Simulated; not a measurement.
## Hf started on a B site in zincblende BN, 54 atoms, charge +1

A calculation with the program (PAW, plane waves); the settings stand in the input.

Input:

```yaml
crystal:
  lattice:
    - [0.000000, 5.408693, 5.408693]
    - [5.408693, 0.000000, 5.408693]
    - [5.408693, 5.408693, 0.000000]
  atoms:
    - { symbol: B, position: [0.998449, 0.001398, 0.995069] }
    - { symbol: B, position: [0.663732, 0.999815, 0.003771] }
    - { symbol: B, position: [0.997718, 0.669586, 0.000891] }
    - { symbol: B, position: [0.999622, 0.001615, 0.665418] }
    - { symbol: B, position: [0.329589, 0.328670, 0.342753] }
    - { symbol: B, position: [0.666677, 0.660211, 0.005430] }
    - { symbol: B, position: [0.672410, 0.998058, 0.664445] }
    - { symbol: B, position: [0.000512, 0.668925, 0.662318] }
    - { symbol: B, position: [0.665408, 0.671014, 0.668862] }
    - { symbol: B, position: [0.996426, 0.000930, 0.335086] }
    - { symbol: B, position: [0.335546, 0.332793, 0.994842] }
    - { symbol: B, position: [0.657318, 0.004787, 0.332304] }
    - { symbol: B, position: [0.001630, 0.666754, 0.326637] }
    - { symbol: B, position: [0.667437, 0.669463, 0.331936] }
    - { symbol: B, position: [0.999703, 0.333246, 0.998453] }
    - { symbol: B, position: [0.331313, 0.005624, 0.328722] }
    - { symbol: B, position: [0.671389, 0.330662, 0.997960] }
    - { symbol: B, position: [0.999121, 0.328010, 0.670968] }
    - { symbol: B, position: [0.333614, 0.666334, 0.337714] }
    - { symbol: B, position: [0.666779, 0.333996, 0.662597] }
    - { symbol: B, position: [0.341653, 0.997457, 0.996838] }
    - { symbol: B, position: [0.002294, 0.333441, 0.331810] }
    - { symbol: B, position: [0.331986, 0.666485, 0.000051] }
    - { symbol: B, position: [0.334522, 0.005155, 0.664597] }
    - { symbol: B, position: [0.666870, 0.332141, 0.335408] }
    - { symbol: B, position: [0.335792, 0.668099, 0.662443] }
    - { symbol: N, position: [0.083795, 0.083224, 0.082096] }
    - { symbol: N, position: [0.751205, 0.081684, 0.079238] }
    - { symbol: N, position: [0.087985, 0.750034, 0.084773] }
    - { symbol: N, position: [0.081591, 0.086317, 0.745542] }
    - { symbol: N, position: [0.418205, 0.410297, 0.417672] }
    - { symbol: N, position: [0.752769, 0.745864, 0.085261] }
    - { symbol: N, position: [0.750525, 0.082653, 0.752686] }
    - { symbol: N, position: [0.083508, 0.749497, 0.747282] }
    - { symbol: N, position: [0.749267, 0.748681, 0.750993] }
    - { symbol: N, position: [0.083459, 0.080012, 0.416278] }
    - { symbol: N, position: [0.416566, 0.420374, 0.084395] }
    - { symbol: N, position: [0.749581, 0.076657, 0.419951] }
    - { symbol: N, position: [0.083523, 0.754775, 0.413690] }
    - { symbol: N, position: [0.417380, 0.413792, 0.754387] }
    - { symbol: N, position: [0.746137, 0.749735, 0.417974] }
    - { symbol: N, position: [0.088158, 0.416068, 0.084022] }
    - { symbol: N, position: [0.421256, 0.085738, 0.414317] }
    - { symbol: N, position: [0.750570, 0.416659, 0.078761] }
    - { symbol: N, position: [0.075649, 0.423675, 0.746887] }
    - { symbol: N, position: [0.417973, 0.751260, 0.420107] }
    - { symbol: N, position: [0.749844, 0.416384, 0.752423] }
    - { symbol: N, position: [0.417182, 0.082016, 0.085845] }
    - { symbol: N, position: [0.083602, 0.419578, 0.411938] }
    - { symbol: N, position: [0.417344, 0.749723, 0.083148] }
    - { symbol: N, position: [0.419455, 0.076127, 0.754235] }
    - { symbol: N, position: [0.749180, 0.419415, 0.413819] }
    - { symbol: N, position: [0.418448, 0.749508, 0.754241] }
    - { symbol: Hf, position: [0.336812, 0.333627, 0.664601] }
  symmetry: { detect: false }
kpoints:
  mp_grid: { grid: [1, 1, 1], shift: [0.25, 0.25, 0.25] }
hamiltonian:
  xc: pbesol
  dispersion: rvv10
total_charge: 1
scf:
  occupations: { method: fermi_dirac, width: 0.01 }
  max_iter: 60
  convergence: { dr2_threshold: 1e-09 }
output:
  forces: true
  eigenvalues: true
  stress: true
```

Launch command:

```sh
dft run in.yaml --threads 8 --pin off --max-ram 13300MiB --runs-dir r --events-out ev --progress --plain
```

The output:

```
Error: inconsistent input (hamiltonian.dispersion, hamiltonian.xc): `dispersion: rvv10` has no transferable b for PBE exchange — Sabatini et al. (2013) fitted b=6.3 to rPW86, and the PBE refits of Peng & Perdew (2017) are task-dependent (b=6.6 S22 / b=10.0 layered). Use `xc: {exchange: rpw86, correlation: pbe}` for the original rVV10 or `xc: r2scan` for the r²SCAN+rVV10 pairing
```

The program refused the input.
